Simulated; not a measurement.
Crystal: TiBr2.

```xyz
3
Lattice="3.6290 0.0000 0.0000 -1.8145 3.1428 0.0000 0.0000 0.0000 6.4920" Properties=species:S:1:pos:R:3 pbc="T T T"
Br    1.8145    1.0476    4.8690
Br    0.0000    2.0952    1.6230
Ti    0.0000    0.0000    0.0000
```

Base run:

```yaml
Program: an electronic-structure code
Functional: PBE
Potentials_or_basis: all-electron LAPW, scalar-relativistic
Cutoff: 222 eV (chosen from the basis error)
Basis_error_allowed: 0.002 eV/atom
k_mesh: 8 × 8 × 4
Occupations: gaussian, width 0.05 eV
Spin: no spin polarisation
```

Its results: band gap on the k mesh none (metal or under the smearing width); pressure -1.0 GPa; largest force 0.109 eV/Å.

Q: The run is repeated on the same cell with these changes: functional from PBE to PBEsol; occupations from gaussian, width 0.05 eV to gaussian, width 0.1 eV. What comes out?

A: Band gap on the k mesh none (metal or under the smearing width); pressure -4.1 GPa; largest force 0.335 eV/Å.

Caveats: the cell's inner coordinates are idealised or old, which leaves forces on the atoms; this functional lacks dispersion, which binds the layers, so the pressure and a relaxed spacing across them are unreliable; semilocal functionals often make such compounds metallic where correlation or magnetic order opens a gap, which also shifts bond lengths.

Wall time of the runs with 3 atoms in the input: PBEsol single point, 9.1 s; PBE single point, 9.3 s. They ran on 2 threads of Arm Neoverse V2. Launch command: `dft run input.yaml --threads 2 --pin off --max-ram 6144MiB --backend cpu --events-out ev --progress --plain --runs-dir out`. The times give a sense of scale, and aren't a controlled comparison. The hosts were shared with other jobs. The program was a development build.
